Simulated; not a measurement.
Runs of the program on InAs. The structure is cubic, space group F-43m (No. 216). The conventional cell has a = 6.036 Å, b = 6.036 Å, c = 6.036 Å, α = 90.00°, β = 90.00°, γ = 90.00°. In (site symmetry -43m) is surrounded by 4 As at 2.61 Å. Around As (site symmetry -43m) lie 4 In at 2.61 Å.

| task | level | potentials or basis | k mesh | cutoff (eV) | basis error allowed | gap on the mesh (eV) | pressure (GPa) | V0 of scaled cells (Å³/atom) | B0 (GPa) |
| --- | --- | --- | --- | --- | --- | --- | --- | --- | --- |
| equation of state | r2SCAN | all-electron LAPW, scalar-relativistic | 8 × 8 × 8 | - | 0.001 eV/atom | - | - | (c) | 57 |
| single point | HSE06 | all-electron PAW datasets made for the crystal | 6 × 6 × 6 | 340 | - | 0.58 | 2.3 | - | - |
| equation of state | LDA | all-electron LAPW, scalar-relativistic | 8 × 8 × 8 | - | 0.001 eV/atom | - | - | (a) | 60 |
| single point | PBEsol | all-electron PAW datasets made for the crystal | 6 × 6 × 6 | 240 | - | none | 1.6 | - | - |
| single point | PBE0 | all-electron PAW datasets made for the crystal | 6 × 6 × 6 | 340 | - | 1.13 | (b) | - | - |

Alike in all rows: no spin polarisation; cell as given; smearing fermi-dirac 0.05 eV.

Task: Fill in the values left out.

Result: (a) 27.36; (b) 2.1; (c) 28.51.

Caveats: spin-orbit coupling is left out, which moves the levels of the heavy elements (some runs); the program warned that the printed levels may be off, so bands, gaps and densities of states are rough (some runs); the k mesh is thin for a metal, which can move the energy by tens of meV per atom (some runs).

A k mesh can miss the band edges, and the runs leave out spin-orbit coupling on As, In.

A gap of «none» marks a metal or a gap under the smearing width.

The runs don't all hold the same shells in valence.

Wall times with 2 atoms in the input: PBEsol single point, 6.2 s on 2 threads; LDA equation of state, 3.8 min on one thread; r2SCAN equation of state, 5.3 min on one thread; HSE06 single point, 8.7 min on 2 threads; PBE0 single point, 9.6 min on 2 threads. They ran on Intel Xeon at 2.5 GHz (Skylake/Cascade Lake). Launch command of the longest: `dft run input.yaml --threads 2 --pin off --max-ram 8192MiB --backend cpu --events-out ev --progress --plain --runs-dir out`. This isn't a like-for-like benchmark. The hosts were shared, so the times are rough. The program was a development build.
